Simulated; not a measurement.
# BW2 (I4/mcm): further runs

Runs on BW2. Level: PBEsol. Tasks: relaxation of the atoms.

Program: an electronic-structure code. These are calculated values, not measurements. Logs are shortened: lines on timing, memory, paths and dates and some standing lists are left out, and cuts for length are marked.

**1. The crystal as given**

Symmetry: I4/mcm, No. 140, tetragonal system. The conventional cell has a = 5.568 Å, b = 5.568 Å, c = 4.744 Å, α = 90.00°, β = 90.00°, γ = 90.00°. W (site symmetry m2m) is surrounded by 4 B at 2.38 Å and 3 W at 2.66 to 2.69 Å. B (site symmetry 422) has 2 B at 2.37 Å and 8 W at 2.38 Å as nearest neighbours.

**2. Relaxation of the atoms, PBEsol, 11.30 Å³/atom**

Input file input.yaml:

```yaml
crystal:
  lattice:
    - [-2.67264, 2.67264, 2.372]
    - [2.67264, -2.67264, 2.372]
    - [2.67264, 2.67264, -2.372]
  atoms:
    - { symbol: W, position: [0.8308, 0.6692, 0.5] }
    - { symbol: W, position: [0.3308, 0.8308, 0.1616] }
    - { symbol: W, position: [0.1692, 0.3308, 0.5] }
    - { symbol: W, position: [0.6692, 0.1692, 0.8384] }
    - { symbol: B, position: [0.75, 0.75, 0.0] }
    - { symbol: B, position: [0.25, 0.25, 0.0] }
hamiltonian:
  xc: pbesol
  pseudopotentials: { kind: paw }
kpoints:
  mp_grid: { grid: [6, 6, 6] }
scf:
  occupations: { method: fermi_dirac, width: 0.05 }
output:
  forces: true
  stress: true
  eigenvalues: true
relax:
  f_tol: 0.01
  max_steps: 40
```

Potentials or basis: built-in PAW.

Started as:

```bash
$ dft run input.yaml --threads 2 --pin off --max-ram 5632MiB --backend cpu --events-out ev --progress --plain --runs-dir out
```

Output:

```text
Warning: output.stress: scf.convergence.dr2_threshold = 1e-7 eV (the SCF's general default) is looser than the 6e-10 eV advised for a printed stress (1e-10 eV for each atom of the cell: 6). What an SCF threshold leaves in a stress goes as its square root, and in the free energy as the threshold itself, and one threshold admits the most on a small cell: of the crystals measured, under no hybrid functional and no lock of the moments, on runs that ended without the residual-converged pass, on stresses that held no estimate of that error, the worst erred by over 100 MPa in a component at 1e-7 eV an atom and by under 5 at 1e-10. Every solve of this run answers to scf.convergence.dr2_threshold, and the tensor of one is reported: a single SCF on the reported geometry and on this run's grids (its basis.xc_grid and basis.ecutrho_ratio typed), with scf.convergence.dr2_threshold at 6e-10 eV or tighter, prints it and tightens no other solve. Else set scf.convergence.dr2_threshold to 6e-10 eV or tighter. The threshold is an SCF's pass mark: one that does not reach it within its budget of iterations ends unconverged, or closes short of it on a stop that the run arms, and scf.convergence.dr2_threshold's page says what that costs each kind of run
Warning: RAYON_NUM_THREADS=2 ignored (pool sized by the plan → 2); use --threads N
Engine: dft, x86_64-unknown-linux-gnu
Pseudopotentials: kind: paw
Pseudopotential: W, paw, valence charge 14, recommended cutoff 420 eV (normal), W.paw
Pseudopotential: B, paw, valence charge 3, recommended cutoff 420 eV (normal), B.paw
Functional definition: PBEsol
  exchange = pbesol_x
  correlation = pbesol_c
Crystal: 6 atoms, lattice volume = 67.773 Å³
Basis set: ecut = 420 eV, 1351 PW (Γ), exchange–correlation on 60×60×60 points (8 copies of the dense FFT grid, shifted against one another)
Bands: 38, of which v1, the nominal top of the filled ones, is band 31 counted from 1 (30 counted from 0)
Symmetry: 16 space group operations
Space group: I4/mcm (ITA 140), of the structure as read, at distance tolerance 4.1e-5 Å
k-points: 30 of 216
Non-local potential: W, projectors of the file, l = 0: 3, l = 1: 2, l = 2: 2, l = 3: 1
Non-local potential: B, projectors of the file, l = 0: 2, l = 1: 2, l = 2: 1
PAW form: soft (Blöchl's): semilocal exchange-correlation on the pseudo side does not see the compensation charge
PAW frozen core: W, regenerated for the run's functional, and the local potential with it (the file was generated under x = pbe(κ = 0.804, μ = 0.2195149727645171), c = pbe(β = 0.06672455060314922))
PAW frozen core: B, regenerated for the run's functional, and the local potential with it (the file was generated under x = pbe(κ = 0.804, μ = 0.2195149727645171), c = pbe(β = 0.06672455060314922))
PAW one-centre angular grid: W, 590 points (default); XC on 64 Gauss nodes
PAW one-centre angular grid: B, 110 points (default); XC on 64 Gauss nodes
Initial density: superposition of atomic densities (neutral atoms: chi_scale 0, normalization atom), corrected by the library's trained network
Initial wavefunctions: pseudopotential atomic-orbital guess
Functional: x = pbesol(κ = 0.804, μ = 0.12345679012345678), c = pbesol(β = 0.046)
SCF iter   1: F=—  HF=-41332.955366 eV  |F-HF|=—  |Δ(HF+E_count)|=         —  Δρ=6.42e-3  dr2=2.03e-2  ethr=1.77e-3  ⟨swp⟩=6.0  Hψ=4567  notcnv=0  defer=5
preconditioner: auto → Kerker (q_TF=auto, 2.688 Å⁻¹)  [metal: Δε(μ)=0.086 eV  Ē_g=6.898 eV  σ=0.050 eV  W_gap=0.40  n_scr=18 (ndim 8)  ℏωp=24.7 eV  f_vac=0.000  D(μ)=1.68/eV (n_scr^D=12)]
SCF iter   2: F=—  HF=-41332.951887 eV  |F-HF|=—  |Δ(HF+E_count)|=   3.48e-3  Δρ=3.54e-3  dr2=5.23e-3  ethr=3.27e-5  ⟨swp⟩=1.1  Hψ=1384  notcnv=0  defer=9
SCF iter   3: F=—  HF=-41332.950936 eV  |F-HF|=—  |Δ(HF+E_count)|=   9.51e-4  Δρ=4.55e-4  dr2=6.96e-5  ethr=8.44e-6  ⟨swp⟩=2.0  Hψ=1515  notcnv=0  defer=9
SCF iter   4: F=—  HF=-41332.950925 eV  |F-HF|=—  |Δ(HF+E_count)|=   1.11e-5  Δρ=5.17e-5  dr2=1.15e-6  ethr=1.12e-7  ⟨swp⟩=2.1  Hψ=1551  notcnv=0  defer=9
iter 5 did not close the SCF: its close was put off for the readings that it lacked (scf_convergence_deferred on its scf_iter line)
SCF iter   5: F=-41332.950925 eV  HF=-41332.950925 eV  |F-HF|=9.39e-9  |Δ(HF+E_count)|=   1.21e-7  Δρ=7.26e-6  dr2=2.40e-8  ethr=1.86e-9  ⟨swp⟩=2.0  Hψ=1570  notcnv=0  defer=9
SCF iter   6: F=-41332.950925 eV  HF=-41332.950925 eV  |F-HF|=1.75e-10  |Δ(HF+E_count)|=   5.16e-9  Δρ=7.79e-7  dr2=3.17e-10  ethr=3.87e-11  ⟨swp⟩=4.9  Hψ=3310  notcnv=0
SCF 1 converged in 6 iterations: F = -41332.950925 eV  dr2 = 3.17e-10
relax step   1: F+E_penalty+E_count = -41332.95092469 eV  Δ(F+E_penalty+E_count) = +0.000e0 eV  max|allowed force component| = 1.506e-1 eV/Å  Δτ_max = 0.0000 Å  (6 SCF iters, dr2 threshold 2.50e-6 eV, accepted)
Initial density: handed on by an earlier stage of this run
Initial wavefunctions: those handed on with the density
iter 1 solved again at ethr=6.23e-6 eV; its pass at ethr=3.10e-3 eV (dr2=3.86e-3 eV) is discarded
SCF iter   1: F=—  HF=-41332.950974 eV  |F-HF|=—  |Δ(HF+E_count)|=         —  Δρ=2.20e-3  dr2=3.62e-3  ethr=6.23e-6  ⟨swp⟩=2.0  Hψ=3306  notcnv=0  defer=19
preconditioner: auto → Kerker (q_TF=auto, 2.688 Å⁻¹)  [metal: Δε(μ)=0.013 eV  Ē_g=6.910 eV  σ=0.050 eV  W_gap=0.06  n_scr=18 (ndim 8)  ℏωp=24.7 eV  f_vac=0.000  D(μ)=2.21/eV (n_scr^D=16)]
SCF iter   2: F=—  HF=-41332.950300 eV  |F-HF|=—  |Δ(HF+E_count)|=   6.75e-4  Δρ=1.26e-3  dr2=1.20e-3  ethr=5.83e-6  ⟨swp⟩=1.0  Hψ=1120  notcnv=0  defer=19
SCF iter   3: F=—  HF=-41332.949960 eV  |F-HF|=—  |Δ(HF+E_count)|=   3.40e-4  Δρ=1.54e-4  dr2=2.01e-5  ethr=1.93e-6  ⟨swp⟩=2.0  Hψ=1513  notcnv=0  defer=19
SCF iter   4: F=-41332.949955 eV  HF=-41332.949955 eV  |F-HF|=1.95e-7  |Δ(HF+E_count)|=   5.37e-6  Δρ=3.11e-5  dr2=4.43e-7  ethr=2.29e-9  ⟨swp⟩=7.3  Hψ=5469  notcnv=0
SCF 2 converged in 4 iterations: F = -41332.949955 eV  dr2 = 4.43e-7
relax step   2: F+E_penalty+E_count = -41332.94995479 eV  Δ(F+E_penalty+E_count) = +9.699e-4 eV  max|allowed force component| = 1.740e-1 eV/Å  Δτ_max = 0.0124 Å  (4 SCF iters, dr2 threshold 1.42e-6 eV, rejected (line search))
SCF iter   1: F=—  HF=-41332.953615 eV  |F-HF|=—  |Δ(HF+E_count)|=         —  Δρ=1.22e-3  dr2=1.10e-3  ethr=1.77e-5  ⟨swp⟩=2.1  Hψ=2261  notcnv=0  defer=19
preconditioner: auto → Kerker (q_TF=auto, 2.688 Å⁻¹)  [metal: Δε(μ)=0.057 eV  Ē_g=6.906 eV  σ=0.050 eV  W_gap=0.28  n_scr=18 (ndim 8)  ℏωp=24.7 eV  f_vac=0.000  D(μ)=1.89/eV (n_scr^D=12)]
SCF iter   2: F=—  HF=-41332.953413 eV  |F-HF|=—  |Δ(HF+E_count)|=   2.02e-4  Δρ=7.02e-4  dr2=3.68e-4  ethr=1.77e-6  ⟨swp⟩=1.0  Hψ=1380  notcnv=0  defer=19
SCF iter   3: F=—  HF=-41332.953307 eV  |F-HF|=—  |Δ(HF+E_count)|=   1.07e-4  Δρ=8.22e-5  dr2=5.20e-6  ethr=5.93e-7  ⟨swp⟩=2.0  Hψ=1523  notcnv=0  defer=19
SCF iter   4: F=—  HF=-41332.953308 eV  |F-HF|=—  |Δ(HF+E_count)|=   9.95e-7  Δρ=1.52e-5  dr2=1.23e-7  ethr=8.39e-9  ⟨swp⟩=2.0  Hψ=1572  notcnv=0  defer=19
SCF iter   5: F=-41332.953308 eV  HF=-41332.953308 eV  |F-HF|=9.24e-10  |Δ(HF+E_count)|=   2.58e-8  Δρ=2.21e-6  dr2=2.33e-9  ethr=1.61e-10  ⟨swp⟩=7.5  Hψ=4260  notcnv=0
SCF 3 converged in 5 iterations: F = -41332.953308 eV  dr2 = 2.33e-9
relax step   3: F+E_penalty+E_count = -41332.95330785 eV  Δ(F+E_penalty+E_count) = -2.383e-3 eV  max|allowed force component| = 1.622e-3 eV/Å  Δτ_max = 0.0056 Å  (5 SCF iters, accepted)
SCF converged after 5 iterations
Free energy (F): -41332.953308 eV
Harris-Foulkes:  -41332.953308 eV  (|F-HF|=9.24e-10)
Internal energy: -41332.936059 eV  (E = F + TS)
E sigma→0 (E₀):  -41332.944684 eV
Entropy (-TS):   -0.017249 eV (-2.875 meV/atom)
Fermi energy:    23.681372 eV
--- Per-component energies (eV) ---
  E_band       = -181.051414
  E_kinetic    = 1926.951969
  E_local      = -2311.193339  (includes V_loc(G=0)·N_el)
  E_nonlocal   = 35.514497
  E_hartree    = 864.671493
  E_xc         = -1135.901465
  E_vxc        = -1045.013319  (∫ρ·V_xc dr)
  E_paw        = -33897.346833  (= ΣΔE_a)
  E_vpaw       = -516.653723  (= ΣTr[D̂ρ^β])
  E_aug_tail   = -0.000270  (compensation charges beyond the density's cutoff)
  E_ewald      = -6816.548703
  E_core_change = 0.916591  (= ΣΔE_core)
  E_smearing   = -0.017249  (= −TS)
  E_closure    = 0.000000  (closes the sum)
  Σ components = -41332.953308   (vs F -41332.953308, Δ=0.00e0)
--- Forces (eV/Å), atoms counted from 1 ---
  atom   1  W      0.00162178    -0.00162178     0.00000000
  atom   2  W     -0.00162178    -0.00162178     0.00000000
  atom   3  W     -0.00162178     0.00162178     0.00000000
  atom   4  W      0.00162178     0.00162178     0.00000000
  atom   5  B      0.00000000     0.00000000     0.00000000
  atom   6  B     -0.00000000     0.00000000     0.00000000
  max |Σ_I F_I| component: 2.08e-17 eV/Å
--- Stress (GPa, compression-positive) ---
       32.945006       0.000000      -0.000000
        0.000000      32.945006       0.000000
       -0.000000       0.000000      20.705521
  P = ⅓ Tr σ = 28.8652 GPa (288.652 kbar)
--- Band table (eV; the first three rows and the last of 30) ---
  k-point 0: bands = ["-50.3226", "-50.1893", "-50.1036", "-50.1036", "-15.1841", "-14.9865", "-14.9865", "-14.9353", "-14.9353", "-14.8128", "-14.7078", "-14.3353", "-14.2779", "-13.9940", "-13.8608", "-13.8608", "10.8463", "14.6128", "17.3645", "18.5796", "18.5796", "18.6676", "18.8551", "20.0074", "20.0074", "20.1056", "20.1056", "20.9212", "21.5018", "22.3652", "23.5432", "24.7990", "24.7990", "25.3447", "26.3653", "26.3653", "26.8729", "29.6007"]
  k-point 1: bands = ["-50.3099", "-50.1922", "-50.1136", "-50.1037", "-15.1746", "-15.0304", "-14.9872", "-14.9636", "-14.9418", "-14.7344", "-14.6023", "-14.3425", "-14.2810", "-14.0008", "-13.9605", "-13.8677", "11.2272", "14.8454", "16.7677", "17.8690", "18.8351", "19.1115", "19.2587", "19.5485", "19.6414", "20.0998", "20.2125", "20.7848", "21.7608", "22.4997", "23.4570", "24.0724", "24.0788", "25.9397", "26.5528", "27.2075", "27.2486", "28.8637"]
  k-point 2: bands = ["-50.2797", "-50.1959", "-50.1407", "-50.1039", "-15.1044", "-15.0793", "-14.9887", "-14.9702", "-14.8830", "-14.6384", "-14.5734", "-14.4719", "-14.1754", "-14.1029", "-14.0255", "-13.8921", "12.1958", "15.4622", "15.9997", "17.0992", "18.0959", "18.7078", "19.2857", "19.4281", "19.6007", "20.3163", "20.3416", "20.9837", "22.2442", "22.7471", "23.3590", "23.4917", "23.5210", "25.8955", "26.3986", "27.7032", "28.2279", "28.2436"]
  k-point 29: bands = ["-50.1948", "-50.1914", "-50.1914", "-50.1435", "-15.3979", "-15.2148", "-15.1575", "-14.7697", "-14.7697", "-14.7463", "-14.3998", "-14.2449", "-14.0669", "-14.0669", "-14.0181", "-14.0181", "14.6946", "15.0678", "16.1802", "16.1802", "17.9291", "17.9291", "17.9626", "19.3232", "20.2097", "21.0110", "21.3686", "21.7068", "21.7068", "21.8133", "22.4283", "23.4104", "23.4104", "24.0301", "24.4715", "26.3004", "26.3004", "27.6813"]
--- Relaxed structure (3 steps of the walk, 2 accepted, 0 SCFs on fresh bases) ---
  F+E_penalty+E_count = -41332.95330785 eV   max|allowed force component| = 1.622e-3 eV/Å
  atoms:
    - { symbol: W, position: [0.830065078176853, 0.669934921823147, 0.5] }
    - { symbol: W, position: [0.33006507817685304, 0.830065078176853, 0.1601301563537061] }
    - { symbol: W, position: [0.16993492182314698, 0.330065078176853, 0.5] }
    - { symbol: W, position: [0.669934921823147, 0.16993492182314693, 0.8398698436462939] }
    - { symbol: B, position: [0.75, 0.75, -2.7044474688834656e-20] }
    - { symbol: B, position: [0.25, 0.25, -2.7044474688834653e-20] }
```

It took 5.4 s on 2 threads of AMD EPYC 7R43 (Zen 3), shared host; peak memory 0.44 GiB.

What came out:

```
Free energy               : -41332.9533 eV
Energy gained by relaxing : 0.4 meV/atom
Ionic steps               : 2
Pressure after relaxing   : 28.9 GPa
Band gap on the k mesh    : none (metal or under the smearing width)
```

Caveat: the PAW data sets come from PBE, with cores solved anew for the run's functional, which leaves a small shift of forces and pressure; the thresholds are loose for stress.

**3. Relaxation of the atoms, PBEsol, 11.77 Å³/atom**

Changes to input.yaml since step 2:

```diff
@@ -2,5 +2,5 @@
   lattice:
-    - [-2.67264, 2.67264, 2.372]
-    - [2.67264, -2.67264, 2.372]
-    - [2.67264, 2.67264, -2.372]
+    - [-2.72832, 2.72832, 2.372]
+    - [2.72832, -2.72832, 2.372]
+    - [2.72832, 2.72832, -2.372]
   atoms:
```

Potentials or basis: built-in PAW.

Started as:

```bash
$ dft run input.yaml --threads 2 --pin off --max-ram 5632MiB --backend cpu --events-out ev --progress --plain --runs-dir out
```

Run time: 6.1 s. Hardware: 2 threads of AMD EPYC 7R43 (Zen 3), shared host; peak memory 0.46 GiB.

It converged, with:

```
Free energy               : -41333.3503 eV
Energy gained by relaxing : 0.2 meV/atom
Ionic steps               : 2
Pressure after relaxing   : 11.2 GPa
Band gap on the k mesh    : none (metal or under the smearing width)
```

Caveat: the PAW data sets come from PBE, with cores solved anew for the run's functional, which leaves a small shift of forces and pressure; the thresholds are loose for stress.
